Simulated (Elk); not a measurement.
**Sb: equation of state with PBEsol**

Sb:

```
CELL_PARAMETERS angstrom
2.15420 1.24373 3.75800
-2.15420 1.24373 3.75800
0.00000 -2.48746 3.75800
ATOMIC_POSITIONS crystal
Sb 0.76651 0.76651 0.76651
Sb 0.23349 0.23349 0.23349
```

```json
{"Program": "Elk 11.2.3 (patched build)", "Task": "equation of state", "Functional": "PBEsol", "Potentials or basis": "APW+lo converged", "rgkmax": "10", "k mesh": "8 × 8 × 8", "Occupations": "fermi-dirac, width 0.05 eV", "Spin": "no spin polarisation", "Muffin-tin radii": "Sb 2.58 bohr", "gmaxvr": "20", "lmaxapw": "10", "lmaxo": "10", "nrmtscf": "1.5", "nxlo": "2", "lorbcnd": "yes", "nempty": "8", "epspot": "1e-06", "epsengy": "1e-05", "maxscl": "120", "tforce": "yes"}
```

```yaml
Equilibrium_volume: 30.23 Å³/atom
Bulk_modulus_at_fixed_shape_and_positions: 57 GPa
Pressure_derivative_of_the_bulk_modulus: 4.6
```

Energy against volume, from the lowest point:
```tsv
volume (Å³/atom)	energy (meV/atom)
28.393	22.40
28.998	9.67
29.602	2.40
30.206	0.00
30.810	1.92
31.414	7.73
32.018	17.06
```

All runs of the series together: 8.2 min on 2 threads of Intel(R) Xeon(R) 6975P-C (Granite Rapids) (shared host).

Caveat: the cell was scaled at fixed shape and fractional positions, which overstates the stiffness of a crystal with free parameters, most of all of layers and chains. Spin-orbit coupling is left out, which matters for the levels of Sb.
